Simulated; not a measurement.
Crystal: KMnF3.

```
Mn K F
1.0
     4.18930    0.00000    0.00000
     0.00000    4.18930    0.00000
     0.00000    0.00000    4.18930
Mn K F
1 1 3
Direct
  0.00000 0.00000 0.00000
  0.50000 0.50000 0.50000
  0.00000 0.00000 0.50000
  0.00000 0.50000 0.00000
  0.50000 0.00000 0.00000
```

Base run:

| Property | Result |
| --- | --- |
| Program | unnamed code |
| Functional | PBEsol |
| Potentials or basis | built-in PAW |
| Cutoff | 420 eV (not typed: the program's choice for these potentials) |
| k mesh | 5 × 5 × 5 |
| Occupations | fermi-dirac, width 0.05 eV |
| Spin | collinear spin, ferromagnetic start |
| Starting moments | [6.0, 0.0, 0.0, 0.0, 0.0] μB |
| Fixed moment | 6 μB |

Its results: pressure 7.9 GPa; site moments Mn +4.18; K +0.04; F +0.26 μB.

Q: The run is repeated on the same cell with these changes: fixed moment from 6 μB to 4 μB; moments at the start from [6.0, 0.0, 0.0, 0.0, 0.0] to [4.0, 0.0, 0.0, 0.0, 0.0]. What comes out?

A: Pressure -4.8 GPa; site moments Mn +3.38; K -0.00; F +0.04 μB.

Caveats: the total moment is fixed, so each spin has its own Fermi level; a cell with one magnetic atom can't hold antiferromagnetic order, which such compounds often take; the PAW data sets come from PBE, with cores solved anew for the run's functional, which leaves a small shift of forces and pressure; the thresholds are loose for stress.

Cost: of two timed runs behind this (PBEsol single point; inputs of 5 atoms), the shorter took 4.5 s of wall time and the longer 6.5 s, on one thread of Intel Xeon at 2.3 GHz. Launch command: `dft run input.yaml --threads 1 --pin off --max-ram 3584MiB --backend cpu --events-out ev --progress --plain --runs-dir out`. The hosts were shared with other jobs. The program was a development build.
